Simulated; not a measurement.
# AlSb: how the settings move a single-point run

How sensitive is a single-point run of AlSb to its settings? A reference run comes first, then two runs with altered input.

Computed with an electronic-structure code (reference: DFT, PBEsol, PAW with the program's default frozen-core files, scalar-relativistic, unless a step's input says otherwise).

### 1 The starting structure

It takes space group F-43m (No. 216, cubic). Conventional cell: a = 6.101 Å, b = 6.101 Å, c = 6.101 Å, α = 90.00°, β = 90.00°, γ = 90.00°. Al (site symmetry -43m) has 4 Sb at 2.64 Å as nearest neighbours. Around Sb (site symmetry -43m) lie 4 Al at 2.64 Å.

Coordinates:

```xyz
2
Lattice="0.0000 3.0507 3.0507 3.0507 0.0000 3.0507 3.0507 3.0507 0.0000" Properties=species:S:1:pos:R:3 pbc="T T T"
Al    0.0000    0.0000    0.0000
Sb    1.5254    1.5254    1.5254
```

### 2 Baseline

input.yaml reads:

```yaml
crystal:
  lattice:
    - [0.0, 3.0507251938, 3.0507251938]
    - [3.0507251938, 0.0, 3.0507251938]
    - [3.0507251938, 3.0507251938, 0.0]
  atoms:
    - { symbol: Al, position: [0.0, 0.0, 0.0] }
    - { symbol: Sb, position: [0.25, 0.25, 0.25] }
kpoints:
  mp_grid: { grid: [8, 8, 8] }
scf:
  occupations: { method: fermi_dirac, width: 0.01 }
hamiltonian:
  xc: pbesol
  pseudopotentials: { kind: paw }
output:
  forces: true
  stress: true
  eigenvalues: true
  efg: { contact_densities: true }
  write_density: true
  write_potential: true
  elf: true
  volumetric_format: npy
```

On the command line:

```bash
$ dft run input.yaml --threads 1 --pin off --max-ram 2048MiB --backend cpu --events-out ev --progress --plain --runs-dir out
```

From the output:

```text
[...]
Basis set: ecut = 420 eV, 1067 PW (Γ), exchange–correlation on 60×60×60 points (8 copies of the dense FFT grid, shifted against one another)
[...]
k-points: 29 of 512 (time reversal used)
[...]
SCF iter   1: F=—  HF=-6932.865806 eV  |F-HF|=—  |Δ(HF+E_count)|=         —  Δρ=2.86e-3  dr2=6.40e-3  ethr=1.77e-3  ⟨swp⟩=6.5  Hψ=2580  notcnv=0
preconditioner: auto → none  [insulator: Δε(μ)=1.077 eV  Ē_g=8.712 eV  σ=0.010 eV  W_gap=1.00  n_scr=14 (ndim 8)  ℏωp=13.9 eV  f_vac=0.012  D(μ)=0.00/eV (n_scr^D=0)  ε∞_Penn≈3.6]
SCF iter   2: F=—  HF=-6932.863604 eV  |F-HF|=—  |Δ(HF+E_count)|=   2.20e-3  Δρ=1.34e-3  dr2=8.88e-4  ethr=3.55e-5  ⟨swp⟩=2.0  Hψ=788  notcnv=0
[...]
SCF iter   5: F=—  HF=-6932.863682 eV  |F-HF|=—  |Δ(HF+E_count)|=   1.84e-6  Δρ=2.84e-5  dr2=3.50e-7  ethr=4.73e-8  ⟨swp⟩=2.9  Hψ=624  notcnv=0
SCF iter   6: F=-6932.863682 eV  HF=-6932.863682 eV  |F-HF|=1.08e-8  |Δ(HF+E_count)|=   3.95e-8  Δρ=7.47e-6  dr2=2.12e-8  ethr=5.56e-10  ⟨swp⟩=9.8  Hψ=2618  notcnv=0
[...]
SCF converged after 6 iterations
Free energy (F): -6932.863682 eV
[...]
E sigma→0 (E₀):  -6932.863682 eV
Fermi energy:    6.868337 eV
[...]
  P = ⅓ Tr σ = 1.5581 GPa (15.581 kbar)
[...]
```

Run time: 7 s. Hardware: 1 thread of Arm Neoverse N1, shared host; peak memory 0.36 GiB.

### 3 Variant: mp_grid.shift [0.5, 0.5, 0.5], accuracy low

input.yaml: that of step 2 with these lines changed.

```diff
@@ -9,3 +9,3 @@
 kpoints:
-  mp_grid: { grid: [8, 8, 8] }
+  mp_grid: { grid: [8, 8, 8], shift: [0.5, 0.5, 0.5] }
 scf:
@@ -20,5 +20,2 @@
   efg: { contact_densities: true }
-  write_density: true
-  write_potential: true
-  elf: true
-  volumetric_format: npy
+accuracy: low
```

On the command line:

```bash
$ dft run input.yaml --threads 1 --pin off --max-ram 2048MiB --backend cpu --events-out ev --progress --plain --runs-dir out
```

Log, cut to the lines that bear on the results:

```text
Warning: crystal.symmetry: narrowed to the stabiliser of the k-point mesh — unitary ops 24 → 6; excluded 18 operations that carry a point of the 8×8×8 mesh (shift [0.5, 0.5, 0.5]) off the mesh (the run samples exactly the mesh kpoints.mp_grid names, as under crystal.symmetry.detect: [...]
Sb: output.efg is read without spin–orbit coupling, which moves field gradients at and beside such atoms by some per cent and up to a factor of two; PAW files take it under magnetization.noncollinear and magnetization.spin_orbit
[...]
Pseudopotentials: kind: paw
Pseudopotential: Al, paw, valence charge 3, recommended cutoff 420 eV (normal)
Pseudopotential: Sb, paw, valence charge 15, recommended cutoff 420 eV (normal)
Functional definition: PBEsol
[...]
Crystal: 2 atoms, lattice volume = 56.786 Å³
Basis set: ecut = 420 eV, 1067 PW (Γ), exchange–correlation on 60×60×60 points (8 copies of the dense FFT grid, shifted against one another)
Bands: 13, of which v1, the nominal top of the filled ones, is band 9 counted from 1 (8 counted from 0)
Symmetry: 6 space group operations
k-points: 60 of 512 (time reversal used)
[...]
SCF iter   1: F=—  HF=-6932.868512 eV  |F-HF|=—  |Δ(HF+E_count)|=         —  Δρ=2.92e-3  dr2=6.68e-3  ethr=1.77e-3  ⟨swp⟩=6.4  Hψ=5340  notcnv=0
[...]
SCF iter   6: F=-6932.866361 eV  HF=-6932.866361 eV  |F-HF|=6.28e-9  |Δ(HF+E_count)|=   4.31e-8  Δρ=6.71e-6  dr2=1.75e-8  ethr=5.56e-10  ⟨swp⟩=6.0  Hψ=3628  notcnv=0
[...]
SCF converged after 6 iterations
Free energy (F): -6932.866361 eV
[...]
E sigma→0 (E₀):  -6932.866361 eV
Fermi energy:    6.887083 eV
[...]
--- Forces (eV/Å), atoms counted from 1 ---
  atom   1  Al    -0.00099897    -0.00099897    -0.00099897
  atom   2  Sb     0.00099919     0.00099919     0.00099919
[...]
--- Stress (GPa, compression-positive) ---
        1.561565      -0.013302      -0.013302
       -0.013302       1.561565      -0.013302
       -0.013302      -0.013302       1.561565
  P = ⅓ Tr σ = 1.5616 GPa (15.616 kbar)
--- Band table (eV; the first three rows and the last of 60) ---
  k-point 0: bands = ["-21.8243", "-21.8234", "-21.8234", "-21.8001", "-21.8001", "-4.5011", "5.8038", "6.2656", "6.2656", "8.3176", "9.5290", "9.5290", "9.5575"]
[...]
```

It took 8.8 s on 1 thread of Arm Neoverse N1, shared host; peak memory 0.38 GiB.

Changing the k-point mesh and accuracy level moves the energy by -1.3 meV/atom, and the gap on the mesh goes from 1.10 to 1.25 eV. Of the settings changed, the mesh is the one that moves energies this far. A gap read on a mesh depends on which points the mesh holds, so that change can be sampling alone.

### 4 A run with other settings

input.yaml: that of step 2 with these lines changed.

```diff
@@ -14,3 +14,3 @@
   xc: pbesol
-  pseudopotentials: { kind: paw }
+  pseudopotentials: { kind: paw, source: jth }
 output:
@@ -20,5 +20,3 @@
   efg: { contact_densities: true }
-  write_density: true
-  write_potential: true
-  elf: true
-  volumetric_format: npy
+magnetization:
+  spin_polarized: true
```

On the command line:

```bash
$ dft run input.yaml --threads 1 --pin off --max-ram 2048MiB --backend cpu --events-out ev --progress --plain --runs-dir out
```

Log:

```text
Error: inconsistent input (hamiltonian.pseudopotentials.source, hamiltonian.xc, hamiltonian.pseudopotentials.xc_functional): this build's library has no table of `source: jth` for `kind: paw` and the PBEsol files: it has one for `kind: paw` and the PBE files, or for `kind: paw` and the LDA files. Leave `source` out
```

It took 0.03 s on 1 thread of Arm Neoverse N1, shared host; peak memory 0.036 GiB.

### 5 What went wrong

The program refused the input before any cycle. The line that matters: «inconsistent input (hamiltonian.pseudopotentials.source, hamiltonian.xc ...»

In the input, hamiltonian.pseudopotentials.source is jth. The program refuses this combination of settings.

What to do: delete hamiltonian.pseudopotentials.source (the default then holds).

### 6 Comparison

| run | ending | energy change | pressure (GPa) | gap (eV) | force (eV/Å) | cycles | time |
| --- | --- | --- | --- | --- | --- | --- | --- |
| reference | converged | 0 | 1.6 | 1.10 | 0.00 | 6 | 7 s |
| 1: mp_grid.shift [0.5, 0.5, 0.5], accuracy low | converged | -1.3 meV/atom | 1.6 | 1.25 | 0.00 | 6 | 8.8 s |
| 2: pseudopotentials.source jth, spin_polarized true | refused | - | - | - | - | - | 0.03 s |

Times don't compare one to one where runs were asked for different outputs or read a saved state (see the inputs); cycles may leave out searches for a lower state.

Residual by cycle in the longest SCF loop of each run; runs are numbered as in the table. The quantity is the density residual dr2, in eV.

| cycle | reference | run 1 |
| --- | --- | --- |
| 1 | 0.0064 | 0.00668 |
| 2 | 8.9e-4 | 9.2e-4 |
| 3 | 3.3e-5 | 3.1e-5 |
| 4 | 8.5e-6 | 7.4e-6 |
| 5 | 3.5e-7 | 3.4e-7 |
| 6 | 2.1e-8 | 1.8e-8 |

«mp_grid.shift [0.5, 0.5, 0.5], accuracy low» moves the energy by -1.3 meV/atom. 1 of the 2 altered inputs did not end normally.

The gaps are Kohn-Sham values of a semilocal functional, not quasiparticle or optical gaps.
